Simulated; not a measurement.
The following input was run with an electronic-structure code.

```yaml
crystal:
  lattice:
    - [6.0272595063, 0.0, 0.0]
    - [-3.0136297531, 5.2197598477, 0.0]
    - [0.0, 0.0, 4.9490193254]
  atoms:
    - { symbol: K, position: [0.3333333333, 0.6666666667, 0.69275629] }
    - { symbol: K, position: [0.6666666667, 0.3333333333, 0.30724371] }
    - { symbol: Ti, position: [0.0, 0.0, 0.0] }
    - { symbol: F, position: [0.1529303964, 0.8470696036, 0.2175268998] }
    - { symbol: F, position: [0.1529303964, 0.3058607929, 0.2175268998] }
    - { symbol: F, position: [0.6941392071, 0.8470696036, 0.2175268998] }
    - { symbol: F, position: [0.8470696036, 0.1529303964, 0.7824731002] }
    - { symbol: F, position: [0.3058607929, 0.1529303964, 0.7824731002] }
    - { symbol: F, position: [0.8470696036, 0.6941392071, 0.7824731002] }
basis:
  ecutwfc: 420
kpoints:
  mp_grid: { grid: [6, 6, 6] }
hamiltonian:
  xc: pbe
  hubbard: { sites: [{ species: Ti, l: d, u_eff: 4.0 }] }
scf:
  occupations: { method: gaussian, width: 0.02 }
output:
  forces: true
  stress: true
  eigenvalues: true
relax:
  adjacent_minimum: "off"
  f_tol: 0.01
  max_steps: 30
  cell: { stress_tol: 0.1, fix: [volume] }
```

Run as
```bash
dft run input.yaml --threads 2 --pin off --max-ram 5120MiB --backend cpu --events-out ev --progress --plain --runs-dir out
```

These are results of DFT PBE+U, scalar-relativistic, plane waves, PAW, not measurements.

From the run's log, abridged (iterations and final results):

```
SCF iter   1: F=—  HF=-10440.125410 eV  |F-HF|=—  |Δ(HF+E_count)|=         —  Δρ=1.12e-1  dr2=1.86e1  ethr=3.10e-3  ⟨swp⟩=8.4  Hψ=7328  notcnv=0
SCF iter   2: F=—  HF=-10436.463596 eV  |F-HF|=—  |Δ(HF+E_count)|=    3.66e0  Δρ=5.61e-2  dr2=5.72e0  ethr=3.10e-3  ⟨swp⟩=4.0  Hψ=3529  notcnv=0  defer=142
SCF iter   3: F=—  HF=-10435.328994 eV  |F-HF|=—  |Δ(HF+E_count)|=    1.13e0  Δρ=1.97e-2  dr2=1.28e0  ethr=3.10e-3  ⟨swp⟩=3.6  Hψ=3748  notcnv=0  defer=124
SCF iter   4: F=—  HF=-10434.900274 eV  |F-HF|=—  |Δ(HF+E_count)|=   4.29e-1  Δρ=1.14e-2  dr2=2.62e-1  ethr=1.77e-3  ⟨swp⟩=3.7  Hψ=3116  notcnv=0  defer=120
SCF iter   5: F=—  HF=-10434.864128 eV  |F-HF|=—  |Δ(HF+E_count)|=   3.61e-2  Δρ=5.43e-3  dr2=5.90e-2  ethr=3.64e-4  ⟨swp⟩=3.0  Hψ=3155  notcnv=0  defer=120
SCF iter   6: F=—  HF=-10434.851668 eV  |F-HF|=—  |Δ(HF+E_count)|=   1.25e-2  Δρ=2.31e-3  dr2=1.15e-2  ethr=8.19e-5  ⟨swp⟩=3.0  Hψ=2983  notcnv=0  defer=120
SCF iter   7: F=—  HF=-10434.850326 eV  |F-HF|=—  |Δ(HF+E_count)|=   1.34e-3  Δρ=2.18e-4  dr2=1.03e-4  ethr=1.60e-5  ⟨swp⟩=2.5  Hψ=2224  notcnv=0  defer=120
SCF iter   8: F=—  HF=-10434.850446 eV  |F-HF|=—  |Δ(HF+E_count)|=   1.20e-4  Δρ=1.27e-4  dr2=3.66e-5  ethr=1.43e-7  ⟨swp⟩=2.2  Hψ=2510  notcnv=0  defer=120
SCF iter   9: F=—  HF=-10434.850576 eV  |F-HF|=—  |Δ(HF+E_count)|=   1.30e-4  Δρ=2.46e-5  dr2=1.35e-6  ethr=5.09e-8  ⟨swp⟩=2.0  Hψ=2372  notcnv=0  defer=120
SCF iter  10: F=-10434.850576 eV  HF=-10434.850576 eV  |F-HF|=1.59e-8  |Δ(HF+E_count)|=   1.49e-7  Δρ=3.84e-6  dr2=2.38e-8  ethr=1.39e-10  ⟨swp⟩=13.4  Hψ=8692  notcnv=0
SCF 1 converged in 10 iterations: F = -10434.850576 eV  dr2 = 2.38e-8
relax step   1: F+E_penalty+E_count = -10434.85057608 eV  Δ(F+E_penalty+E_count) = +0.000e0 eV  max|allowed force component| = 3.560e-1 eV/Å  Δτ_max = 0.0000 Å  P = -3.290 GPa  Ω = 155.700 Å³  fix = [volume]  reactions: volume -3.290 GPa (10 SCF iters, dr2 threshold 1.00e-7 eV, accepted)
Basis set: ecut = 420 eV, 3011 PW (Γ), exchange–correlation on 90×90×72 points (8 copies of the dense FFT grid, shifted against one another)
Initial density: handed on by an earlier stage of this run
Initial wavefunctions: those handed on with the density
SCF iter   1: F=—  HF=-10434.876526 eV  |F-HF|=—  |Δ(HF+E_count)|=         —  Δρ=2.32e-3  dr2=2.60e-3  ethr=3.50e-6  ⟨swp⟩=3.0  Hψ=8047  notcnv=0
SCF iter   2: F=—  HF=-10434.876093 eV  |F-HF|=—  |Δ(HF+E_count)|=   4.32e-4  Δρ=1.08e-3  dr2=4.44e-4  ethr=3.50e-6  ⟨swp⟩=2.9  Hψ=2831  notcnv=0
SCF iter   3: F=—  HF=-10434.876220 eV  |F-HF|=—  |Δ(HF+E_count)|=   1.26e-4  Δρ=3.36e-4  dr2=7.48e-5  ethr=6.17e-7  ⟨swp⟩=2.9  Hψ=2597  notcnv=0
SCF iter   4: F=—  HF=-10434.876212 eV  |F-HF|=—  |Δ(HF+E_count)|=   7.95e-6  Δρ=1.35e-4  dr2=2.40e-5  ethr=1.04e-7  ⟨swp⟩=2.0  Hψ=2720  notcnv=0
SCF iter   5: F=—  HF=-10434.876207 eV  |F-HF|=—  |Δ(HF+E_count)|=   4.25e-6  Δρ=2.45e-5  dr2=1.26e-6  ethr=3.33e-8  ⟨swp⟩=1.0  Hψ=1530  notcnv=0
SCF iter   6: F=-10434.876208 eV  HF=-10434.876208 eV  |F-HF|=3.85e-8  |Δ(HF+E_count)|=   2.02e-7  Δρ=7.15e-6  dr2=9.07e-8  ethr=1.25e-9  ⟨swp⟩=6.1  Hψ=5711  notcnv=0
SCF 2 converged in 6 iterations: F = -10434.876208 eV  dr2 = 9.07e-8
relax step   2: F+E_penalty+E_count = -10434.87620760 eV  Δ(F+E_penalty+E_count) = -2.563e-2 eV  max|allowed force component| = 1.128e-1 eV/Å  Δτ_max = 0.0151 Å  P = -2.203 GPa  Ω = 155.700 Å³  energy of the carried Pulay correction = +2.955e-16 eV  fix = [volume]  reactions: volume -2.203 GPa (6 SCF iters, dr2 threshold 9.00e-7 eV, accepted)
SCF iter   1: F=—  HF=-10434.880507 eV  |F-HF|=—  |Δ(HF+E_count)|=         —  Δρ=1.58e-3  dr2=4.17e-3  ethr=5.53e-6  ⟨swp⟩=2.5  Hψ=6740  notcnv=0
SCF iter   2: F=—  HF=-10434.879286 eV  |F-HF|=—  |Δ(HF+E_count)|=   1.22e-3  Δρ=6.83e-4  dr2=6.88e-4  ethr=5.53e-6  ⟨swp⟩=2.0  Hψ=2532  notcnv=0
SCF iter   3: F=—  HF=-10434.879202 eV  |F-HF|=—  |Δ(HF+E_count)|=   8.36e-5  Δρ=2.57e-4  dr2=1.05e-4  ethr=9.55e-7  ⟨swp⟩=3.0  Hψ=2345  notcnv=0
SCF iter   4: F=—  HF=-10434.879185 eV  |F-HF|=—  |Δ(HF+E_count)|=   1.73e-5  Δρ=1.45e-4  dr2=3.19e-5  ethr=1.46e-7  ⟨swp⟩=2.8  Hψ=2921  notcnv=0
SCF iter   5: F=—  HF=-10434.879179 eV  |F-HF|=—  |Δ(HF+E_count)|=   6.16e-6  Δρ=2.80e-5  dr2=1.86e-6  ethr=4.42e-8  ⟨swp⟩=2.5  Hψ=2476  notcnv=0
SCF iter   6: F=-10434.879179 eV  HF=-10434.879179 eV  |F-HF|=1.38e-7  |Δ(HF+E_count)|=   3.56e-7  Δρ=1.17e-5  dr2=2.03e-7  ethr=1.10e-9  ⟨swp⟩=6.0  Hψ=5667  notcnv=0
SCF 3 converged in 6 iterations: F = -10434.879179 eV  dr2 = 2.03e-7
relax step   3: F+E_penalty+E_count = -10434.87917944 eV  Δ(F+E_penalty+E_count) = -2.972e-3 eV  max|allowed force component| = 1.232e-2 eV/Å  Δτ_max = 0.0158 Å  P = -1.683 GPa  Ω = 155.700 Å³  energy of the carried Pulay correction = +2.955e-16 eV  fix = [volume]  reactions: volume -1.683 GPa (6 SCF iters, dr2 threshold 7.95e-7 eV, accepted)
SCF iter   1: F=—  HF=-10434.879670 eV  |F-HF|=—  |Δ(HF+E_count)|=         —  Δρ=7.60e-4  dr2=1.03e-3  ethr=1.35e-6  ⟨swp⟩=2.9  Hψ=7057  notcnv=0
SCF iter   2: F=—  HF=-10434.879345 eV  |F-HF|=—  |Δ(HF+E_count)|=   3.25e-4  Δρ=3.24e-4  dr2=1.86e-4  ethr=1.35e-6  ⟨swp⟩=2.0  Hψ=1734  notcnv=0
SCF iter   3: F=—  HF=-10434.879290 eV  |F-HF|=—  |Δ(HF+E_count)|=   5.52e-5  Δρ=1.80e-4  dr2=5.05e-5  ethr=2.59e-7  ⟨swp⟩=3.0  Hψ=2985  notcnv=0
SCF iter   4: F=—  HF=-10434.879281 eV  |F-HF|=—  |Δ(HF+E_count)|=   8.92e-6  Δρ=6.20e-5  dr2=6.77e-6  ethr=7.01e-8  ⟨swp⟩=3.0  Hψ=3018  notcnv=0
SCF iter   5: F=—  HF=-10434.879407 eV  |F-HF|=—  |Δ(HF+E_count)|=   1.26e-4  Δρ=1.39e-5  dr2=4.00e-7  ethr=9.40e-9  ⟨swp⟩=2.1  Hψ=2604  notcnv=0
SCF iter   6: F=—  HF=-10434.879407 eV  |F-HF|=—  |Δ(HF+E_count)|=   1.82e-7  Δρ=4.91e-6  dr2=2.94e-8  ethr=5.56e-10  ⟨swp⟩=2.8  Hψ=3003  notcnv=0
SCF iter   7: F=-10434.879407 eV  HF=-10434.879407 eV  |F-HF|=3.16e-9  |Δ(HF+E_count)|=   7.82e-9  Δρ=1.53e-6  dr2=2.28e-9  ethr=1.32e-11  ⟨swp⟩=5.2  Hψ=5318  notcnv=0
SCF 4 converged in 7 iterations: F = -10434.879407 eV  dr2 = 2.28e-9
relax step   4: F+E_penalty+E_count = -10434.87940709 eV  Δ(F+E_penalty+E_count) = -2.277e-4 eV  max|allowed force component| = 5.543e-3 eV/Å  Δτ_max = 0.0084 Å  P = -1.678 GPa  Ω = 155.700 Å³  energy of the carried Pulay correction = +1.477e-16 eV  fix = [volume]  reactions: volume -1.678 GPa (7 SCF iters, dr2 threshold 9.49e-9 eV, accepted)
SCF iter   1: F=—  HF=-10434.880679 eV  |F-HF|=—  |Δ(HF+E_count)|=         —  Δρ=1.20e-3  dr2=3.38e-3  ethr=4.33e-6  ⟨swp⟩=2.8  Hψ=5625  notcnv=0
SCF iter   2: F=—  HF=-10434.879577 eV  |F-HF|=—  |Δ(HF+E_count)|=   1.10e-3  Δρ=4.81e-4  dr2=6.30e-4  ethr=4.33e-6  ⟨swp⟩=2.0  Hψ=1734  notcnv=0
SCF iter   3: F=—  HF=-10434.879352 eV  |F-HF|=—  |Δ(HF+E_count)|=   2.25e-4  Δρ=2.50e-4  dr2=1.04e-4  ethr=8.75e-7  ⟨swp⟩=2.2  Hψ=1841  notcnv=0
SCF iter   4: F=—  HF=-10434.879335 eV  |F-HF|=—  |Δ(HF+E_count)|=   1.70e-5  Δρ=1.16e-4  dr2=2.35e-5  ethr=1.44e-7  ⟨swp⟩=2.7  Hψ=2762  notcnv=0
SCF iter   5: F=—  HF=-10434.879334 eV  |F-HF|=—  |Δ(HF+E_count)|=   6.11e-7  Δρ=2.60e-5  dr2=1.90e-6  ethr=3.26e-8  ⟨swp⟩=2.0  Hψ=2290  notcnv=0
SCF iter   6: F=—  HF=-10434.879463 eV  |F-HF|=—  |Δ(HF+E_count)|=   1.28e-4  Δρ=1.15e-5  dr2=1.47e-7  ethr=2.63e-9  ⟨swp⟩=3.0  Hψ=2900  notcnv=0
SCF iter   7: F=—  HF=-10434.879463 eV  |F-HF|=—  |Δ(HF+E_count)|=   2.51e-8  Δρ=1.76e-6  dr2=4.88e-9  ethr=2.04e-10  ⟨swp⟩=2.6  Hψ=2491  notcnv=0
SCF iter   8: F=-10434.879463 eV  HF=-10434.879463 eV  |F-HF|=7.46e-10  |Δ(HF+E_count)|=   1.23e-8  Δρ=4.03e-7  dr2=2.53e-10  ethr=1.00e-12  ⟨swp⟩=3.6  Hψ=6525  notcnv=0
SCF 5 converged in 8 iterations: F = -10434.879463 eV  dr2 = 2.53e-10
relax step   5: F+E_penalty+E_count = -10434.87946256 eV  Δ(F+E_penalty+E_count) = -5.547e-5 eV  max|allowed force component| = 3.826e-3 eV/Å  Δτ_max = 0.0149 Å  P = -1.694 GPa  Ω = 155.700 Å³  energy of the carried Pulay correction = +1.477e-16 eV  fix = [volume]  reactions: volume -1.694 GPa (8 SCF iters, accepted)
Initial wavefunctions: pseudopotential atomic-orbital guess (no wavefunctions were taken with the density)
SCF iter   1: F=—  HF=-10434.879461 eV  |F-HF|=—  |Δ(HF+E_count)|=         —  Δρ=5.12e-5  dr2=3.77e-7  ethr=3.45e-8  ⟨swp⟩=3.1  Hψ=10845  notcnv=0
SCF iter   2: F=—  HF=-10434.879626 eV  |F-HF|=—  |Δ(HF+E_count)|=   1.65e-4  Δρ=2.60e-5  dr2=9.57e-8  ethr=5.24e-10  ⟨swp⟩=2.5  Hψ=2366  notcnv=0
SCF iter   3: F=—  HF=-10434.879638 eV  |F-HF|=—  |Δ(HF+E_count)|=   1.25e-5  Δρ=1.71e-6  dr2=3.04e-9  ethr=1.33e-10  ⟨swp⟩=2.0  Hψ=2549  notcnv=0
SCF iter   4: F=—  HF=-10434.879638 eV  |F-HF|=—  |Δ(HF+E_count)|=  1.16e-10  Δρ=6.42e-7  dr2=3.88e-10  ethr=1.00e-12  ⟨swp⟩=5.1  Hψ=5657  notcnv=0
SCF iter   5: F=-10434.879638 eV  HF=-10434.879638 eV  |F-HF|=2.00e-11  |Δ(HF+E_count)|=  3.33e-10  Δρ=2.08e-7  dr2=5.99e-11  ethr=1.00e-12  ⟨swp⟩=4.0  Hψ=4208  notcnv=0
SCF 6 converged in 5 iterations: F = -10434.879638 eV  dr2 = 5.99e-11
SCF converged after 5 iterations
Free energy (F): -10434.879638 eV
Harris-Foulkes:  -10434.879638 eV  (|F-HF|=2.00e-11)
Internal energy: -10434.879638 eV  (E = F + TS)
E sigma→0 (E₀):  -10434.879638 eV
Fermi energy:    2.915445 eV
--- Per-component energies (eV) ---
  E_band       = -777.598788
  E_kinetic    = 2013.737800
  E_local      = -6772.097409  (includes V_loc(G=0)·N_el)
  E_nonlocal   = 464.180236
  E_hartree    = 2598.768101
  E_xc         = -848.050009
  E_vxc        = -1066.933321  (∫ρ·V_xc dr)
  E_hubbard    = 3.049996  (on-site DFT+U / exact-exchange correction)
  E_vhub       = 2.252140  (the Hubbard potential's part of the band-sum identity)
  E_paw        = -3808.687686  (= ΣΔE_a)
  E_vpaw       = -616.287183  (= ΣTr[D̂ρ^β])
  E_aug_tail   = 0.012347  (compensation charges beyond the density's cutoff)
  E_ewald      = -4085.793014
  E_smearing   =  0.000000  (= −TS)
--- Forces (eV/Å), atoms counted from 1 ---
  atom   1  K      0.00000000     0.00000000    -0.00164727
  atom   2  K      0.00000000     0.00000000     0.00164727
  atom   3  Ti     0.00000000     0.00000000     0.00000000
  atom   4  F     -0.00136071     0.00078561    -0.00394578
  atom   5  F      0.00000000    -0.00157122    -0.00394578
  atom   6  F      0.00136071     0.00078561    -0.00394578
  atom   7  F      0.00136071    -0.00078561     0.00394578
  atom   8  F     -0.00136071    -0.00078561     0.00394578
  atom   9  F      0.00000000     0.00157122     0.00394578
--- Stress (GPa, compression-positive) ---
       -1.710897       0.000000       0.000000
        0.000000      -1.710897       0.000000
        0.000000       0.000000      -1.655354
  P = ⅓ Tr σ = -1.6924 GPa (-16.924 kbar)
--- Band table (eV; the first three rows and the last of 34) ---
  k-point 0: bands = ["-56.0725", "-32.3041", "-32.3041", "-32.2870", "-25.7255", "-25.7039", "-19.5526", "-19.1369", "-19.1369", "-18.9659", "-18.9659", "-18.9229", "-9.2541", "-9.2541", "-9.2174", "-9.1571", "-9.1571", "-9.1460", "-2.1274", "-1.9936", "-1.9936", "-1.6878", "-1.5039", "-1.5039", "-1.2185", "-1.1317", "-1.1317", "-0.3488", "-0.3488", "-0.2675", "-0.0333", "-0.0333", "0.1066", "0.3399", "0.3399", "0.3440", "5.4615", "5.5217", "5.5217", "7.4724", "7.6455", "7.6455", "10.8406", "11.1438", "11.1438"]
  k-point 1: bands = ["-56.0725", "-32.3040", "-32.3040", "-32.2872", "-25.7243", "-25.7044", "-19.5420", "-19.1430", "-19.1430", "-18.9586", "-18.9586", "-18.9361", "-9.2513", "-9.2513", "-9.2137", "-9.1626", "-9.1626", "-9.1518", "-2.1059", "-2.0013", "-2.0013", "-1.6268", "-1.5489", "-1.5489", "-1.2095", "-1.1421", "-1.1421", "-0.2728", "-0.2728", "-0.2503", "-0.0365", "-0.0365", "-0.0335", "0.3247", "0.3551", "0.3551", "5.4813", "5.5168", "5.5168", "7.6387", "7.6387", "7.7441", "10.8612", "10.8984", "10.8984"]
  k-point 2: bands = ["-56.0725", "-32.3040", "-32.3040", "-32.2875", "-25.7216", "-25.7057", "-19.5191", "-19.1539", "-19.1539", "-18.9643", "-18.9454", "-18.9454", "-9.2443", "-9.2443", "-9.2047", "-9.1752", "-9.1752", "-9.1651", "-2.0587", "-2.0199", "-2.0199", "-1.6128", "-1.6128", "-1.4617", "-1.2063", "-1.1808", "-1.1808", "-0.3402", "-0.2124", "-0.1095", "-0.1095", "-0.0395", "-0.0395", "0.2824", "0.3650", "0.3650", "5.5076", "5.5076", "5.5221", "7.6217", "7.6217", "8.4708", "10.4484", "10.6687", "10.6687"]
  k-point 33: bands = ["-56.0725", "-32.3040", "-32.3040", "-32.2876", "-25.7117", "-25.7117", "-19.4715", "-19.1766", "-19.1766", "-18.9609", "-18.9609", "-18.9484", "-9.2298", "-9.2298", "-9.2229", "-9.1461", "-9.1461", "-9.1461", "-2.1710", "-2.1710", "-1.8260", "-1.6008", "-1.6008", "-1.2227", "-1.2227", "-1.1168", "-1.0138", "-0.3893", "-0.3709", "-0.3293", "-0.3293", "-0.0133", "-0.0133", "0.0971", "0.2815", "0.2815", "5.5332", "5.5332", "5.6223", "7.4718", "7.4718", "10.5487", "10.5487", "10.9655", "11.0139"]
Occupation matrices written to <dir>
--- Relaxed structure (5 steps of the walk, 5 accepted, 1 SCFs on fresh bases) ---
  F+E_penalty+E_count = -10434.87963847 eV   max|allowed force component| = 3.946e-3 eV/Å   (the final SCF, on the basis selected at the relaxed cell)
  cell:  # Å, volume = 155.7003 Å³
    - [6.01135777, 0.0, 0.0]
    - [-3.00567888, 5.20598854, 0.0]
    - [0.0, 0.0, 4.97523704]
  atoms:
    - { symbol: K, position: [0.33333333, 0.66666666, 0.69992164] }
    - { symbol: K, position: [0.66666666, 0.33333333, 0.30007835] }
    - { symbol: Ti, position: [0.0, 0.0, 0.0] }
    - { symbol: F, position: [0.15150590, 0.84849409, 0.21432861] }
    - { symbol: F, position: [0.15150590, 0.30301180, 0.21432861] }
    - { symbol: F, position: [0.69698819, 0.84849409, 0.21432861] }
    - { symbol: F, position: [0.84849409, 0.15150590, 0.78567138] }
    - { symbol: F, position: [0.30301180, 0.15150590, 0.78567138] }
    - { symbol: F, position: [0.84849409, 0.69698819, 0.78567138] }
```

The relaxation met its thresholds.

The run took 51 s on 2 threads of Arm Neoverse V1, with other jobs on the host, peak memory 0.67 GiB.